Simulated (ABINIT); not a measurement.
# TaS2 (P-3m1) in ABINIT: a series of runs, part 2 of 2

ABINIT 10.8.3 (patched build).

## 4. Band structure, rPW86PBE

Contents of run.abi:

```
# Datasets: ground state, then fixed potential
ndtset 2

# Pseudopotentials
pp_dirpath "./"
pseudos "Ta.GGA_PBE-JTH.xml, S.GGA_PBE-JTH.xml"

# Structure
acell 6.3305825175 6.3305825175 11.0737950903
rprim
     1.0000000000     0.0000000000     0.0000000000
    -0.5000000000     0.8660254038     0.0000000000
     0.0000000000     0.0000000000     1.0000000000
ntypat 2
znucl 73 16
natom 3
typat 1 2 2
xred
     0.0000000000     0.0000000000     0.0000000000
     0.6666666667     0.3333333333     0.7500000000
     0.3333333333     0.6666666667     0.2500000000

# Plane-wave basis
ecut 20.0
pawecutdg 40.0

# Exchange and correlation
ixc -144130

# Bands and occupations
occopt 3
tsmear 0.05 eV

# SCF cycle
nstep 100

# Output
iomode 3
prtwf 0
prteig 0
prtebands 0
prtden1 1

# Dataset 1
kptopt1 1
ngkpt1 9 9 5
nshiftk1 1
shiftk1 0.0 0.0 0.0
nband1 17
tolvrs1 1.0e-9

# Dataset 2: bands along G-M-K-G-A-L-H-A
iscf2 -2
getden2 1
nband2 21
nbdbuf2 2
tolwfr2 1.0e-12
kptopt2 -7
ndivsm2 8
prteig2 1
prtvol2 -3
kptbounds2
     0.0000000000     0.0000000000     0.0000000000
     0.5000000000     0.0000000000     0.0000000000
     0.3333333333     0.3333333333     0.0000000000
     0.0000000000     0.0000000000     0.0000000000
     0.0000000000     0.0000000000     0.5000000000
     0.5000000000     0.0000000000     0.5000000000
     0.3333333333     0.3333333333     0.5000000000
     0.0000000000     0.0000000000     0.5000000000
```

Potentials or basis: JTH PAW PBE v2.0.

The run is started by

```
> abinit run.abi > log 2>&1
```

run.abo:

```text
.Version 10.8.3 of ABINIT
 DATASET    1 : space group P-3 m 1 (#164); Bravais hP (primitive hexag.)
================================================================================
 Values of the parameters that define the memory need for DATASET  1.
     intxc =       0    ionmov =       0      iscf =      17    lmnmax =      18
     lnmax =       6     mgfft =      48  mpssoang =       3    mqgrid =    3153
     natom =       3  nloc_mem =       2    nspden =       1   nspinor =       1
    nsppol =       1      nsym =      12    n1xccc =       1    ntypat =       2
    occopt =       3   xclevel =       2
       mpw =        1655          nfft =       34992          nkpt =          50
 PAW method is used; the additional fine FFT grid is defined by:
   mgfftf=        64    nfftf =    102400
================================================================================
================================================================================

 DATASET    2 : space group P-3 m 1 (#164); Bravais hP (primitive hexag.)
================================================================================
 Values of the parameters that define the memory need for DATASET  2.
     intxc =       0    ionmov =       0      iscf =      -2    lmnmax =      18
     lnmax =       6     mgfft =      48  mpssoang =       3    mqgrid =    3153
     natom =       3  nloc_mem =       2    nspden =       1   nspinor =       1
    nsppol =       1      nsym =      12    n1xccc =       1    ntypat =       2
    occopt =       3   xclevel =       2
       mpw =        1664          nfft =       34992          nkpt =          97
 PAW method is used; the additional fine FFT grid is defined by:
   mgfftf=        64    nfftf =    102400
================================================================================
================================================================================

--------------------------------------------------------------------------------
------------- Echo of variables that govern the present computation ------------
--------------------------------------------------------------------------------
 -outvars: echo values of preprocessed input variables --------
            acell      6.3305825175E+00  6.3305825175E+00  1.1073795090E+01 Bohr
              amu      1.80947900E+02  3.20660000E+01
             ecut      2.00000000E+01 Hartree
           getden1          0
           getden2          1
             iscf1         17
             iscf2         -2
              ixc     -144130
           jdtset        1    2
           kptopt1          1
           kptopt2         -7
         kptrlatt        9    0    0      0    9    0      0    0    5
          kptrlen1     5.53689755E+01
          kptrlen2     3.00000000E+01
            natom           3
            nband1         17
            nband2         21
           nbdbuf1          0
           nbdbuf2          2
           ndtset           2
           ndivsm1          0
           ndivsm2          8
            ngfft          27      27      48
          ngfftdg          40      40      64
             nkpt1         50
             nkpt2         97
            nstep         100
             nsym          12
           ntypat           2
           occopt           3
        pawecutdg      4.00000000E+01 Hartree
         pawxcdev           0
        prtebands           0
           prteig1          0
           prteig2          1
           prtvol1          0
           prtvol2         -3
            prtwf           0
[... 1044 lines left out ...]
 -3.0435E-02  2.2436E-02  2.2436E-02  4.6174E-02  1.4276E-01  1.4276E-01
  1.7953E-01  1.7953E-01  2.2522E-01  3.4399E-01  3.4399E-01  3.8689E-01
  4.4224E-01  5.1824E-01  5.1854E-01

--- !ResultsGS
iteration_state: {dtset: 2, }
comment   : Summary of ground state results
lattice_vectors:
- [  6.3305825,   0.0000000,   0.0000000, ]
- [ -3.1652913,   5.4824453,   0.0000000, ]
- [  0.0000000,   0.0000000,  11.0737951, ]
lattice_lengths: [   6.33058,    6.33058,   11.07380, ]
lattice_angles: [ 90.000,  90.000, 120.000, ] # degrees, (23, 13, 12)
lattice_volume:   3.8433901E+02
convergence: {deltae:  0.000E+00, res2:  0.000E+00, residm:  9.987E-13, diffor:  0.000E+00, }
etotal    :  -7.97699042E+01
entropy   :   0.00000000E+00
fermie    :   1.79550594E-01
cartesian_stress_tensor: null
pressure_GPa: null
xred      :
- [  0.0000E+00,   0.0000E+00,   0.0000E+00, Ta]
- [  6.6667E-01,   3.3333E-01,   7.5000E-01,  S]
- [  3.3333E-01,   6.6667E-01,   2.5000E-01,  S]
cartesian_forces: null
force_length_stats: {min: null, max: null, mean: null, }
...

 Integrated electronic density in atomic spheres:
 ------------------------------------------------
 Atom  Sphere_radius  Integrated_density
    1        2.41973         10.62994086
    2        1.90380          3.66916107
    3        1.90380          3.66916107

================================================================================

 ----iterations are completed or convergence reached----

 Mean square residual over all n,k,spin=   61.678E-14; max=  99.875E-14
 reduced coordinates (array xred) for    3 atoms
       0.000000000000      0.000000000000      0.000000000000
       0.666666666667      0.333333333333      0.750000000000
       0.333333333333      0.666666666667      0.250000000000

 cartesian coordinates (angstrom) at end:
    1      0.00000000000000     0.00000000000000     0.00000000000000
    2      1.67499999886463     0.96706170025449     4.39499999701560
    3     -0.00000000000000     1.93412340050899     1.46499999900520
 length scales=  6.330582517500  6.330582517500 11.073795090300 bohr
              =  3.349999997729  3.349999997729  5.859999996021 angstroms
 Eigenvalues (hartree) for nkpt=  97  k points:
 kpt#   1, nband= 21, wtk=  1.00000, kpt=  0.0000  0.0000  0.0000 (reduced coord)
  -2.34612   -1.11562   -1.11494   -1.11494   -0.37909   -0.30370   -0.07681    0.02137
   0.02137    0.12851    0.14782    0.14782    0.18056    0.18056    0.18990    0.32869
   0.32869    0.37653    0.38423    0.51112    0.51112
 kpt#   2, nband= 21, wtk=  1.00000, kpt=  0.0313  0.0000  0.0000 (reduced coord)
  -2.34611   -1.11560   -1.11505   -1.11496   -0.37853   -0.30374   -0.07614    0.02037
   0.02169    0.12909    0.14211    0.14462    0.18248    0.18390    0.19113    0.32660
   0.32855    0.38056    0.38657    0.50991    0.51291
 kpt#   3, nband= 21, wtk=  1.00000, kpt=  0.0625  0.0000  0.0000 (reduced coord)
  -2.34610   -1.11554   -1.11537   -1.11504   -0.37685   -0.30385   -0.07411    0.01759
   0.02261    0.12882    0.13063    0.13746    0.18349    0.19143    0.19591    0.32211
   0.32824    0.39050    0.39364    0.50672    0.51811
 kpt#   4, nband= 21, wtk=  1.00000, kpt=  0.0938  0.0000  0.0000 (reduced coord)
  -2.34608   -1.11590   -1.11543   -1.11515   -0.37409   -0.30404   -0.07079    0.01356
   0.02405    0.11234    0.12916    0.13200    0.18213    0.20027    0.20251    0.31797
   0.32805    0.40199    0.40619    0.50279    0.52645
 kpt#   5, nband= 21, wtk=  1.00000, kpt=  0.1250  0.0000  0.0000 (reduced coord)
[... 357 lines left out ...]
   0.02475    0.06680    0.11131    0.12370    0.19115    0.19297    0.23730    0.32721
   0.33926    0.40858    0.45265    0.50231    0.52285
 kpt#  95, nband= 21, wtk=  1.00000, kpt=  0.0351  0.0351  0.5000 (reduced coord)
  -2.34610   -1.11555   -1.11535   -1.11503   -0.36722   -0.32136   -0.02819    0.01065
   0.02354    0.05814    0.12580    0.13290    0.18685    0.18722    0.23089    0.33501
   0.34194    0.39757    0.44714    0.50996    0.52214
 kpt#  96, nband= 21, wtk=  1.00000, kpt=  0.0175  0.0175  0.5000 (reduced coord)
  -2.34611   -1.11561   -1.11504   -1.11496   -0.36882   -0.32154   -0.02987    0.01853
   0.02272    0.05013    0.13763    0.13994    0.18171    0.18229    0.22668    0.34139
   0.34349    0.38983    0.44350    0.51601    0.52025
 kpt#  97, nband= 21, wtk=  1.00000, kpt=  0.0000  0.0000  0.5000 (reduced coord)
  -2.34612   -1.11563   -1.11494   -1.11494   -0.36935   -0.32161   -0.03043    0.02244
   0.02244    0.04617    0.14276    0.14276    0.17953    0.17953    0.22522    0.34399
   0.34399    0.38689    0.44224    0.51824    0.51854

== END DATASET(S) ==============================================================
================================================================================

 -outvars: echo values of variables after computation  --------
            acell      6.3305825175E+00  6.3305825175E+00  1.1073795090E+01 Bohr
           etotal1    -7.9769904223E+01
            fcart1    -2.8355950033E-29  4.9113946153E-29 -3.4694469520E-18
                      -1.1342380013E-28 -4.9113946153E-28 -2.9992496611E-02
                       1.4177975016E-28  4.4202551537E-28  2.9992496611E-02
            rprim      1.0000000000E+00  0.0000000000E+00  0.0000000000E+00
                      -5.0000000000E-01  8.6602540380E-01  0.0000000000E+00
                       0.0000000000E+00  0.0000000000E+00  1.0000000000E+00
           strten1    -4.5459108002E-04 -4.5459108051E-04 -5.2708577013E-04
                       0.0000000000E+00  0.0000000000E+00  0.0000000000E+00
           xangst      0.0000000000E+00  0.0000000000E+00  0.0000000000E+00
                       1.6749999989E+00  9.6706170025E-01  4.3949999970E+00
                      -6.1987452166E-17  1.9341234005E+00  1.4649999990E+00
             xred      0.0000000000E+00  0.0000000000E+00  0.0000000000E+00
                       6.6666666667E-01  3.3333333333E-01  7.5000000000E-01
                       3.3333333333E-01  6.6666666667E-01  2.5000000000E-01
 Calculation completed.
```

Hardware: 1 thread of Arm Neoverse V2, shared host.

Results:

- Free energy: -2170.6497 eV
- Pressure: 14.1 GPa
- Largest force: 1.542 eV/Å
- Band gap on the k mesh: none (metal or under the smearing width)
- Valence electrons inside the program's atomic spheres: Ta 10.63; S 3.67

Forces in eV/Å, atoms in the order of the input:
```
Ta   0.000  0.000  0.000
S    0.000  0.000 -1.542
S    0.000  0.000  1.542
```

Stress tensor (GPa, compression positive):
```
13.37  0.00  0.00
 0.00 13.37  0.00
 0.00  0.00 15.51
```

Levels at the corners of the path, in eV from the Fermi level:
| point | band 8 | band 9 | band 10 | band 11 | band 12 | band 13 | band 14 | band 15 | band 16 | band 17 |
| --- | --- | --- | --- | --- | --- | --- | --- | --- | --- | --- |
| Γ | -4.30 | -4.30 | -1.39 | -0.86 | -0.86 | 0.03 | 0.03 | 0.28 | 4.06 | 4.06 |
| M | -4.62 | -4.51 | -4.14 | -3.49 | -2.31 | -0.79 | 2.42 | 2.97 | 4.51 | 5.17 |
| K | -5.49 | -5.49 | -3.82 | -3.82 | -3.20 | 1.18 | 2.10 | 2.10 | 4.18 | 4.18 |
| Γ | -4.30 | -4.30 | -1.39 | -0.86 | -0.86 | 0.03 | 0.03 | 0.28 | 4.06 | 4.06 |
| A | -4.28 | -4.28 | -3.63 | -1.00 | -1.00 | 0.00 | 0.00 | 1.24 | 4.47 | 4.47 |
| L | -5.25 | -4.41 | -4.27 | -2.27 | -2.03 | -1.22 | 2.41 | 2.96 | 4.48 | 4.52 |
| H | -5.56 | -5.47 | -3.79 | -3.58 | -3.58 | 1.26 | 1.45 | 1.45 | 5.09 | 5.09 |
| A | -4.28 | -4.28 | -3.63 | -1.00 | -1.00 | 0.00 | 0.00 | 1.24 | 4.47 | 4.47 |

Caveat: the PAW data sets were made with another functional, which shifts forces and pressure a little; spin-orbit coupling is left out, which moves the levels of the heavy elements.

## 5. Band structure, BLYP

run.abi, as its differences from that of step 4:

```diff
@@ -8,7 +8,7 @@
 # Structure
-acell 6.3305825175 6.3305825175 11.0737950903
+acell 3*1.0
 rprim
-     1.0000000000     0.0000000000     0.0000000000
-    -0.5000000000     0.8660254038     0.0000000000
-     0.0000000000     0.0000000000     1.0000000000
+     6.3305825175     0.0000000000     0.0000000000
+    -3.1652912587     5.4824452809     0.0000000000
+     0.0000000000     0.0000000000    11.0737950903
 ntypat 2
@@ -27,3 +27,3 @@
 # Exchange and correlation
-ixc -144130
+ixc -106131
 
@@ -41,2 +41,3 @@
 prtebands 0
+enunit 1
 prtden1 1
@@ -58,3 +59,3 @@
 kptopt2 -7
-ndivsm2 8
+ndivsm2 6
 prteig2 1
```

Potentials or basis: JTH PAW PBE v2.0.

The run is started by

```
> abinit run.abi > log 2>&1
```

run.abo:

```text
.Version 10.8.3 of ABINIT
 DATASET    1 : space group P-3 m 1 (#164); Bravais hP (primitive hexag.)
================================================================================
 Values of the parameters that define the memory need for DATASET  1.
     intxc =       0    ionmov =       0      iscf =      17    lmnmax =      18
     lnmax =       6     mgfft =      48  mpssoang =       3    mqgrid =    3153
     natom =       3  nloc_mem =       2    nspden =       1   nspinor =       1
    nsppol =       1      nsym =      12    n1xccc =       1    ntypat =       2
    occopt =       3   xclevel =       2
       mpw =        1655          nfft =       34992          nkpt =          50
 PAW method is used; the additional fine FFT grid is defined by:
   mgfftf=        64    nfftf =    102400
================================================================================
================================================================================

 DATASET    2 : space group P-3 m 1 (#164); Bravais hP (primitive hexag.)
[... 1249 lines left out ...]

== END DATASET(S) ==============================================================
================================================================================

 -outvars: echo values of variables after computation  --------
            acell      1.0000000000E+00  1.0000000000E+00  1.0000000000E+00 Bohr
           etotal1    -7.9612033015E+01
            fcart1    -0.0000000000E+00 -0.0000000000E+00 -0.0000000000E+00
                      -0.0000000000E+00 -9.8227892307E-29 -2.8605098748E-02
                      -0.0000000000E+00  9.8227892307E-29  2.8605098748E-02
            rprim      6.3305825175E+00  0.0000000000E+00  0.0000000000E+00
                      -3.1652912587E+00  5.4824452809E+00  0.0000000000E+00
                       0.0000000000E+00  0.0000000000E+00  1.1073795090E+01
           strten1    -4.9866708986E-04 -4.9866708981E-04 -5.5390203139E-04
                       0.0000000000E+00  0.0000000000E+00 -1.2414818669E-13
           xangst      0.0000000000E+00  0.0000000000E+00  0.0000000000E+00
                       1.6749999989E+00  9.6706170024E-01  4.3949999970E+00
                       1.7639316746E-11  1.9341234005E+00  1.4649999990E+00
             xred      0.0000000000E+00  0.0000000000E+00  0.0000000000E+00
                       6.6666666667E-01  3.3333333333E-01  7.5000000000E-01
                       3.3333333333E-01  6.6666666667E-01  2.5000000000E-01
 Calculation completed.
```

Results:

```yaml
Free_energy: -2166.3538 eV
Pressure: 15.2 GPa
Largest_force: 1.471 eV/Å
Band_gap_on_the_k_mesh: none (metal or under the smearing width)
Valence_electrons_inside_the_program's_atomic_spheres: Ta 10.66; S 3.67
```

Forces on the atoms (eV/Å):
```
Ta   0.000  0.000  0.000
S    0.000  0.000 -1.471
S    0.000  0.000  1.471
```

Levels at the corners of the path, in eV from the Fermi level:
```csv
point,band 10,band 11,band 12,band 13,band 14,band 15
Γ,-1.36,-0.83,-0.83,0.01,0.01,0.28
M,-4.12,-3.43,-2.27,-0.78,2.35,2.92
K,-3.78,-3.78,-3.16,1.17,2.08,2.08
Γ,-1.36,-0.83,-0.83,0.01,0.01,0.28
A,-3.57,-0.97,-0.97,-0.02,-0.02,1.23
L,-4.25,-2.23,-1.99,-1.20,2.35,2.91
H,-3.74,-3.56,-3.56,1.25,1.44,1.44
A,-3.57,-0.97,-0.97,-0.02,-0.02,1.23
```

Caveat: so large a pressure means that the cell lies far from this level's equilibrium, or that cutoff or potentials fall short; the potentials were made for another functional, which shifts forces and pressure; spin-orbit coupling is left out, which moves the levels of the heavy elements; this functional lacks dispersion, which binds the layers, so the pressure and a relaxed spacing across them are unreliable.

## 6. The runs side by side

| level | potentials or basis | gap on the mesh (eV) | pressure (GPa) | largest force (eV/Å) |
| --- | --- | --- | --- | --- |
| LDA-PZ | JTH PAW LDA v2.0 | none | 1.3 | 0.78 |
| PBEsol | JTH PAW PBE v2.0 | none | 4.4 | 1.01 |
| rPW86PBE | JTH PAW PBE v2.0 | none | 14.1 | 1.54 |
| BLYP | JTH PAW PBE v2.0 | none | 15.2 | 1.47 |

Alike in all rows: task band structure; no spin polarisation; cell as given; k mesh 9 × 9 × 5; cutoff (eV) 544; smearing fermi-dirac 0.05 eV.

Caveats: spin-orbit coupling is left out, which moves the levels of the heavy elements; the PAW data sets were made with another functional, which shifts forces and pressure a little (some runs); this functional lacks dispersion, which binds the layers, so the pressure and a relaxed spacing across them are unreliable (some runs); so large a pressure means that the cell lies far from this level's equilibrium, or that cutoff or potentials fall short (some runs); the potentials were made for another functional, which shifts forces and pressure (some runs).

Total energies depend on the potentials used, so only differences within one code and one set of settings carry meaning.
